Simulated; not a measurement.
ZrTiN2:

```xyz
4
Lattice="1.5739 0.9087 5.1182 -1.5739 0.9087 5.1182 0.0000 -1.8174 5.1182" Properties=species:S:1:pos:R:3 pbc="T T T"
Zr    0.0000    0.0000    7.6772
Ti    0.0000    0.0000    0.0000
N     0.0000    0.0000    3.9357
N     0.0000    0.0000   11.4187
```

The cell comes from a database or a generator and needn't be the stable form of this composition.

* Program: an electronic-structure code
* Task: single point
* Functional: PBEsol
* Potentials or basis: built-in PAW
* Cutoff: 420 eV (not typed: the program's choice for these potentials)
* k mesh: 10 × 10 × 10
* Occupations: fermi-dirac, width 0.05 eV
* Spin: no spin polarisation

On this cell: pressure -10.4 GPa; largest force 0.202 eV/Å; band gap on the k mesh none (metal or under the smearing width).

The same run follows on a disturbed copy (atoms moved at random, drawn with an rms of 0.05 Å):

```
CELL_PARAMETERS angstrom
1.57391 0.90870 5.11815
-1.57391 0.90870 5.11815
0.00000 -1.81740 5.11815
ATOMIC_POSITIONS crystal
Zr 0.49288 0.51811 0.49987
Ti 0.99447 0.00487 0.99891
N 0.26450 0.25970 0.24619
N 0.75906 0.75190 0.73008
```

Problem. What does the disturbed cell give?

Solution. The energy (extrapolated to zero smearing) moves by +8.3 meV/atom; pressure -9.4 GPa; largest force 0.729 eV/Å; band gap on the k mesh none (metal or under the smearing width).

Forces in eV/Å, atoms in the order of the input:
```
Zr   0.512  0.296 -0.427
Ti   0.226  0.260  0.326
N   -0.391 -0.203  0.164
N   -0.347 -0.353 -0.063
```

Stress tensor (GPa, compression positive):
```
-9.09  0.04  0.03
 0.04 -9.61  0.22
 0.03  0.22 -9.49
```

Caveats: the PAW data sets come from PBE, with cores solved anew for the run's functional, which leaves a small shift of forces and pressure.

Timing: of two timed runs behind this (PBEsol single point; inputs of 4 atoms), the shorter took 4.3 s of wall time and the longer 31 s, on one thread of Intel Xeon at 2.3 GHz. Launch command: `dft run input.yaml --threads 1 --pin off --max-ram 3584MiB --backend cpu --events-out ev --progress --plain --runs-dir out`. The hosts were shared, and the program was a development build.
